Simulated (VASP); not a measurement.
A calculation with VASP 6.6.1 of BaGaGeH (native input, structure from a POSCAR):

File INCAR:

```
ALGO = Fast
EDIFF = 1E-6
ENCUT = 520
GGA = PS
ISIF = 2
ISMEAR = 0
LASPH = True
LCHARG = False
LREAL = False
LWAVE = False
NELM = 60
PREC = Accurate
SIGMA = 0.05
```

KPOINTS

```
k-points
0
Gamma
  7 7 5
```

POSCAR

```
BaGaGeH
1.0
    4.3344000000      0.0000000000      0.0000000000
   -2.1672000000      3.7537005102      0.0000000000
    0.0000000000      0.0000000000      5.1895000000
Ba Ge Ga H
1 1 1 1
Cartesian
    0.0000000000      0.0000000000      0.0000000000
   -0.0000000002      2.5024670069      2.3025811500
    2.1672000002      1.2512335033      2.8189364000
    2.1672000002      1.2512335033      4.5304335000
```

Potentials or basis: VASP PAW PBE potentials, release 64 (Ba_sv, Ge_d, Ga_d, H).

Run with:

```bash
$ cat potpaw_PBE.64/Ba_sv/POTCAR potpaw_PBE.64/Ge_d/POTCAR potpaw_PBE.64/Ga_d/POTCAR potpaw_PBE.64/H/POTCAR > POTCAR
$ mpirun -np 1 vasp_std > vasp.out
```

Question: Write the same calculation in another form: ASE script, structure from a P1 CIF.

Answer: As run:

File run.py:

```python
from ase.calculators.vasp import Vasp
from ase.dft.bandgap import bandgap
from ase.io import read

atoms = read('BaGaGeH.cif')
calc = Vasp(
    directory='calc',
    xc='pbesol',
    pp='PBE',
    setups='materialsproject',
    prec='Accurate',
    encut=520,
    ediff=1e-07,
    ismear=0,
    sigma=0.05,
    lreal=False,
    lasph=True,
    nelm=60,
    algo='Normal',
    isif=2,
    lwave=False,
    lcharg=True,
    lelf=True,
    lvhar=True,
    kpts=[7, 7, 5],
    gamma=True,
)
atoms.calc = calc

print('energy (eV):', atoms.get_potential_energy())
print('free energy (eV):', atoms.get_potential_energy(force_consistent=True))
print('forces (eV/A):')
print(atoms.get_forces())
print('stress (eV/A^3, Voigt):', atoms.get_stress())
print('Fermi level (eV):', calc.get_fermi_level())
gap, top, bottom = bandgap(calc)
print('band gap (eV):', gap, 'from (spin, k, band)', top, 'to', bottom)
```

Contents of BaGaGeH.cif:

```cif
data_BaGaGeH
_cell_length_a 4.33440000
_cell_length_b 4.33440000
_cell_length_c 5.18950000
_cell_angle_alpha 90.00000000
_cell_angle_beta 90.00000000
_cell_angle_gamma 120.00000000
_space_group_name_H-M_alt 'P1'
_space_group_name_Hall 'P 1'
_space_group_IT_number 1
loop_
_space_group_symop_operation_xyz
'x,y,z'
loop_
_atom_site_label
_atom_site_type_symbol
_atom_site_symmetry_multiplicity
_atom_site_Wyckoff_symbol
_atom_site_fract_x
_atom_site_fract_y
_atom_site_fract_z
_atom_site_occupancy
Ba1 Ba 1 a 0.0000000000 0.0000000000 0.0000000000 1
Ge1 Ge 1 a 0.3333333333 0.6666666667 0.4437000000 1
Ga1 Ga 1 a 0.6666666667 0.3333333333 0.5432000000 1
H1 H 1 a 0.6666666667 0.3333333333 0.8730000000 1
```

Potentials or basis: VASP PAW PBE potentials, release 64 (Ba_sv, Ge_d, Ga_d, H).

Run with:

```bash
$ python run.py
```

Both were run:

|  | native input, structure from a POSCAR | ASE script, structure from a P1 CIF |
| --- | --- | --- |
| Pressure | -0.9 GPa | -0.9 GPa |
| Largest force | 0.123 eV/Å | 0.125 eV/Å |
| Band gap on the k mesh | 0.54 eV, direct | 0.54 eV, direct |

Keys that steer only the numerical path or the files written may differ.

Caveat: the PAW data sets were made with another functional, which shifts forces and pressure a little; spin-orbit coupling is left out, which moves the levels of the heavy elements; an odd mesh through Γ misses points on the zone boundary, where band edges often lie.

Run times: of two timed runs behind this (PBEsol single point; inputs of 4 atoms), the shorter took 50 s of wall time and the longer 96 s, on one MPI rank of Intel Xeon Platinum 8375C (Ice Lake). The hosts were shared with other jobs, which can slow a run.
